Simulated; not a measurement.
Crystal: Al2Pt.

```
CELL_PARAMETERS angstrom
0.00000 2.95500 2.95500
2.95500 0.00000 2.95500
2.95500 2.95500 0.00000
ATOMIC_POSITIONS crystal
Pt 0.00000 0.00000 0.00000
Al 0.75000 0.75000 0.75000
Al 0.25000 0.25000 0.25000
```

Program: an electronic-structure code. Alike in all runs: task band structure; potentials or basis all-electron LAPW, scalar-relativistic; no spin polarisation; cell as given; k mesh 8 × 8 × 8; cutoff (eV) 236; smearing fermi-dirac 0.05 eV; basis error allowed 0.002 eV/atom.

Order these runs on this cell by their pressure, lowest first.
A. level LDA
B. level PBE
C. level r2SCAN

A (-3.9 GPa), C (-0.3 GPa), B (2.5 GPa).

Run times: 3 timed runs behind this (inputs of 3 atoms) took 11 to 13 s of wall time each, on 2 threads of Arm Neoverse V2. The hosts were shared with other jobs. The program was a development build.
